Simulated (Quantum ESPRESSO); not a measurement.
**BePd under changes of volume**

One of the cells (11.130 Å³/atom); the others are scaled copies at fixed shape and fractional positions:

```
CELL_PARAMETERS angstrom
2.81300 0.00000 0.00000
0.00000 2.81300 0.00000
0.00000 0.00000 2.81300
ATOMIC_POSITIONS crystal
Pd 0.50000 0.50000 0.50000
Be 0.00000 0.00000 0.00000
```

```yaml
Program: Quantum ESPRESSO 7.5
Functional: PBE
Potentials_or_basis: SSSP 1.3 efficiency PBE
Cutoff: 816 eV
Density_cutoff: 5987 eV
k_mesh: 9 × 9 × 9
Occupations: fermi-dirac, width 0.05 eV
Spin: no spin polarisation
```

```tsv
volume (Å³/atom)	energy over the lowest point (meV/atom)	pressure (GPa)
10.462	41.03	16.4
10.684	21.57	11.4
10.907	8.68	7.0
11.130	1.70	3.0
11.352	0.00	-0.6
11.575	3.03	-3.8
11.797	?	?
```

**Question.** What does the run at 11.797 Å³/atom give?

**Answer.** Energy over the lowest point 10.31 meV/atom; pressure -6.7 GPa.

Worked out: A Birch-Murnaghan fit of order 3 (a polynomial in V^(-2/3)) to the other rows has its minimum at 11.32 Å³/atom with B0 = V·E''(V) = 175 GPa and B' = 4.8. It gives 10.23 meV/atom at 11.797 Å³/atom, against the run's 10.31, and -dE/dV = -6.6 GPa, against -6.7.

Energies are extrapolated to zero smearing.

Time and hardware: 7 timed runs behind this (PBE single point; inputs of 2 atoms) took 7.5 to 12 s of wall time each (median 12 s), on one thread of Arm Neoverse V1. Launch command: `OMP_NUM_THREADS=1 pw.x -in pw.in > pw.out`. The hosts were shared with other jobs, which can slow a run.
